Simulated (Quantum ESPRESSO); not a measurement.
The system is MnAu.

```xyz
2
Lattice="3.2078 0.0000 0.0000 0.0000 3.2078 0.0000 0.0000 0.0000 3.2078" Properties=species:S:1:pos:R:3 pbc="T T T"
Au    0.0000    0.0000    0.0000
Mn    1.6039    1.6039    1.6039
```

The cell comes from a database or a generator and needn't be the stable form of this composition.

```yaml
Program: Quantum ESPRESSO 7.5
Task: single point
Functional: PBE
Potentials_or_basis: SSSP 1.3 efficiency PBE
Cutoff: 884 eV
Density_cutoff: 10612 eV
k_mesh: 8 × 8 × 8
Occupations: fermi-dirac, width 0.05 eV
Spin: collinear spin, ferromagnetic start
Starting_moments: "[0.0, 4.0] μB"
```

On this cell: pressure 0.4 GPa; largest force zero by symmetry; net moment 4.08 μB per cell; site moments Au +0.08; Mn +3.92 μB; band gap on the k mesh none (metal or under the smearing width).

The same run follows on a disturbed copy (atoms moved at random, drawn with an rms of 0.05 Å):

```xyz
2
Lattice="3.2078 0.0000 0.0000 0.0000 3.2078 0.0000 0.0000 0.0000 3.2078" Properties=species:S:1:pos:R:3 pbc="T T T"
Au   -0.0021   -0.0116   -0.0691
Mn    1.6053    1.6502    1.5995
```

Q: What changes?

A: The energy (extrapolated to zero smearing) moves by +7.9 meV/atom; pressure 0.8 GPa; largest force 0.369 eV/Å; net moment 4.08 μB per cell; site moments Au +0.09; Mn +3.89 μB; band gap on the k mesh none (metal or under the smearing width).

Forces in eV/Å, atoms in the order of the input:
```
Au   0.015  0.247  0.274
Mn  -0.015 -0.247 -0.274
```

Stress tensor (GPa, compression positive):
```
0.89 0.02 0.02
0.02 0.73 0.31
0.02 0.31 0.69
```

Timing: of two timed runs behind this (PBE single point; inputs of 2 atoms), the shorter took 58 s of wall time and the longer 4.2 min, on 2 MPI ranks of AMD EPYC 7R43 (Zen 3). Launch command of the longer: `OMP_NUM_THREADS=1 mpirun -n 2 pw.x -nk 2 -in pw.in > pw.out`. The hosts were shared, so the times are rough.
